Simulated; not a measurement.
**Li2GePbS4: where the heat goes in a short trajectory**

All numbers below come from an electronic-structure code, DFT PBE, scalar-relativistic, plane waves, PAW. Cutoff 420 eV, shifted (0.5, 0.5, 0.5 steps) 2×2×2 k-points, Fermi–Dirac smearing of 0.1 eV. The mesh is coarse. Spin–orbit coupling is left out, which can shift energies with elements as heavy as these. No spin polarisation.

16 atoms start on the lattice sites below (V = 343.3 Å³, 1.04 times the source cell's; static pressure -0.37 GPa, largest force component 0.05 eV/Å) with velocities drawn for 1200 K; Langevin thermostat aiming at the same temperature, at which the real crystal may have melted, fixed cell, 53 steps of 1.5 fs.

```
Li Ge Pb S
1.0
     6.60823    0.00000    0.00000
     0.00000    6.60823    0.00000
     0.00000    0.00000    7.86242
Li Ge Pb S
4 2 2 8
Direct
  0.00000 0.50000 0.25000
  0.50000 0.00000 0.75000
  0.50000 0.00000 0.25000
  0.00000 0.50000 0.75000
  0.00000 0.00000 0.50000
  0.50000 0.50000 0.00000
  0.00000 0.00000 0.00000
  0.50000 0.50000 0.50000
  0.30300 0.30300 0.16240
  0.80300 0.80300 0.66240
  0.80300 0.19700 0.33760
  0.30300 0.69700 0.83760
  0.19700 0.19700 0.66240
  0.69700 0.69700 0.16240
  0.19700 0.80300 0.33760
  0.69700 0.30300 0.83760
```

| t (fs) | T (K) | kinetic energy (meV/atom) | potential energy over the first frame (meV/atom) | P with the kinetic part (GPa) |
| --- | --- | --- | --- | --- |
| 0.0 | 1125 | 145.4 | 0.0 | 0.36 |
| 4.5 | 1029 | 133.0 | 5.0 | 0.55 |
| 9.0 | 752 | 97.2 | 17.9 | 0.69 |
| 13.5 | 669 | 86.5 | 35.9 | 1.01 |
| 18.0 | 609 | 78.8 | 54.9 | 1.31 |
| 22.5 | 673 | 87.0 | 70.5 | 1.58 |
| 27.0 | 708 | 91.5 | 81.2 | 1.80 |
| 31.5 | 638 | 82.5 | 88.8 | 1.93 |
| 36.0 | 680 | 87.9 | 87.4 | 1.84 |
| 40.5 | 747 | 96.6 | 84.4 | 1.68 |
| 45.0 | 824 | 106.6 | 85.3 | 1.65 |
| 49.5 | 868 | 112.3 | 87.3 | 1.65 |
| 54.0 | 1044 | 134.9 | 92.3 | 1.77 |
| 58.5 | 1014 | 131.1 | 97.8 | 1.76 |
| 63.0 | 979 | 126.5 | 106.5 | 2.00 |
| 67.5 | 928 | 120.0 | 115.6 | 2.30 |
| 72.0 | 1081 | 139.7 | 120.3 | 2.63 |
| 76.5 | 811 | 104.8 | 122.4 | 2.66 |

T counts 3N degrees of freedom. Means over every step of the second half, not only the rows shown: T = 919 K, kinetic energy 118.8 meV/atom, potential energy 102.6 meV/atom, P = 2.04 GPa.

Problem. Does the potential energy follow equipartition for harmonic vibrations?

Solution. In a harmonic crystal each vibration holds as much potential as kinetic energy on average; T is counted on all 3N degrees of freedom here, and the thermostat also drives the centre of mass, which has no potential energy, so the share is (N − 1)/N of the kinetic energy, 111.4 meV/atom. The run has 102.6, a ratio of 0.92. That is near one, as for a crystal vibrating about its sites. So short a run gives a rough mean. T is still well under the temperature that the thermostat aims for.

Problem. Split the rise of pressure into the kinetic part and the rest. Can a thermal Grüneisen parameter be estimated?

Solution. The program counts the kinetic part as N k_B T/V = 0.59 GPa. The pressure lies 2.41 GPa over the static one in all, so the forces add 1.82 GPa. For a harmonic mode with ω ∝ V^(−γ) and an amplitude that scales with the cell, the forces add (2γ − 2/3)U/V, which needs no equipartition; when U equals the kinetic energy K, this and the kinetic part 2K/(3V) sum to the Mie–Grüneisen γE_th/V. With U = N × 102.6 meV, γ = 1/3 + V ΔP_forces/(2U) = 1.52, for harmonic vibrations a mean over the modes weighted by their potential energy, for uniform scaling of the cell (in a layered or otherwise anisotropic crystal this differs from γ under hydrostatic pressure). Most solids fall between 1 and 3, and tetrahedral, framework and layered ones often lower; anharmonic motion and pressure swings in a cell of 16 atoms make this value uncertain by tenths or more. The mean pressure differs by 0.7 GPa between the two halves of this window, worth 0.4 in γ, so slow motion isn't averaged out and the value is a rough guess.

Wall times with 16 atoms in the input: PBE single point, 2.1 s; PBE dynamics run, 81 s. They ran on 4 threads (processor not recorded). Launch command: `dft run input.yaml --threads 4 --pin off --max-ram 5120MiB --backend cpu --events-out ev --progress --plain --runs-dir out`. The times give a sense of scale, and aren't a controlled comparison. The program was a development build.
